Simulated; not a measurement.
InGa3N4: the gap under strain

InGa3N4, P3m1, a = 3.267 Å, c = 10.719 Å. The structure is a Materials Project entry; whether it is the stable form wasn't checked. The program: r2SCAN, PAW, 500 eV, Γ-centred 12×12×4 mesh on 8 atoms, Gaussian smearing 0.02 eV; no spin polarisation. Series: biaxial strain in the a-b plane, c and atoms relaxed; x is the strain in per cent. The gap is sought over the whole zone.

```
x (%) gap y (eV)
 -2.0       1.010
 -1.0       1.049
  0.0       1.071
  1.0       1.080
  2.0           ?
```

Q: Fit y = E0 + c1 x + c2 x² to the other rows, give the deformation potential for this strain, and predict the missing gap.

A: Least squares on the rows shown. y = 1.072 + 0.01570 x − 0.007500 x². The deformation potential is 100 c1 = 1.57 eV per unit strain. At x = 2.0 the fit asked for gives 1.073 eV. The run gave 1.075 eV, so the fit is 0.002 eV too low, a small miss on the scale of the series. The form still works here, 33 % of the fitted range beyond its end.

Semilocal functionals give gaps under the measured ones; changes of the gap mostly carry over better.

Cost: 5 runs of about 14 core-minutes in all, on Oxide Virtual Turin-like Processor (Zen 5) (shared hosts).